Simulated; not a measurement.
Write the native input for the program that does the following.

| Property | Result |
| --- | --- |
| Task | relaxation of cell and atoms |
| Functional | HSEsol |
| Potentials or basis | built-in PAW |
| Cutoff | 420 eV (not typed: the program's choice for these potentials) |
| k mesh | 4 × 4 × 4 |
| Occupations | fermi-dirac, width 0.05 eV |
| Spin | no spin polarisation |

The system is HgSe.

```xyz
2
Lattice="0.0000 2.9046 2.9046 2.9046 0.0000 2.9046 2.9046 2.9046 0.0000" Properties=species:S:1:pos:R:3 pbc="T T T"
Hg    0.0000    0.0000    0.0000
Se    2.9046    2.9046    2.9046
```

Measurements of this composition are mostly on another form, of space group No. 216.

The input as run:

input

```
crystal:
  lattice:
    - [0.0, 2.904612, 2.904612]
    - [2.904612, 0.0, 2.904612]
    - [2.904612, 2.904612, 0.0]
  atoms:
    - { symbol: Hg, position: [0.0, 0.0, 0.0] }
    - { symbol: Se, position: [0.5, 0.5, 0.5] }
hamiltonian:
  xc:
    exchange: hjs_pbesol
    correlation: pbesol
    exx: { coeff: 0.25, omega: 0.207 }
  pseudopotentials: { kind: paw }
kpoints:
  mp_grid: { grid: [4, 4, 4] }
scf:
  occupations: { method: fermi_dirac, width: 0.05 }
output:
  forces: true
  stress: true
  eigenvalues: true
relax:
  f_tol: 0.01
  max_steps: 40
  cell: { stress_tol: 0.05 }
```

It gave:

```yaml
Relaxed_volume: 22.87 Å³/atom
Relaxed_cell: a = 4.014 Å, b = 4.014 Å, c = 4.014 Å, α = 60.00°, β = 60.00°, γ = 60.00°
Space_group_after_relaxing_to_0.05_Å: Fm-3m (No. 225)
Energy_gained_by_relaxing: 24.1 meV/atom
Ionic_steps: 5
Pressure_after_relaxing: 0.0 GPa
Band_gap_on_the_k_mesh: none (metal or under the smearing width)
```

Caveat: the k mesh is coarse (spacing up to 0.47 Å⁻¹), so the values aren't converged, least of all with exact exchange; the plane-wave basis is chosen anew once the cell has moved, so the energies of steps on either side of that aren't comparable; the PAW data sets come from PBE, with cores solved anew for the run's functional, which leaves a small shift of forces and pressure.

Run time: 35 s on 1 × NVIDIA H100 80GB HBM3 with 2 threads of AMD EPYC 7R13 Processor (Zen 3) (shared host), peak memory 1.7 GiB.
